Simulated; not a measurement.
**What DFT gives for ThTe**

```
Th Te
1.0
     3.79785    0.00000    0.00000
     0.00000    3.79785    0.00000
     0.00000    0.00000    3.79785
Th Te
1 1
Direct
  0.00000 0.00000 0.00000
  0.50000 0.50000 0.50000
```

Single point with PBE, no spin polarisation. Cutoff 420 eV, PAW datasets, 9×9×9 Γ-centred k mesh, fermi-dirac filling (width 0.1 eV).

**Stress.** The pressure is 4.1 GPa (compression positive), so with the atoms held at these fractions the cell would first expand.
**Charges.** Bader charges in e: Th +1.11, Te -1.11. In the mean Th gives up most and Te takes most.
**Electronic structure.** It is a metal, with about 1 states/eV a cell as the mean within 0.25 eV of the Fermi level, mostly Th d (55 %) and Th f (28 %).
**Forces.** The forces vanish by the symmetry of the sites.

Origin: a database entry at a rescaled volume.

Time and hardware: the run behind this (2 atoms in its input) took 22 s of wall time on one thread (processor not recorded). The program was a development build.
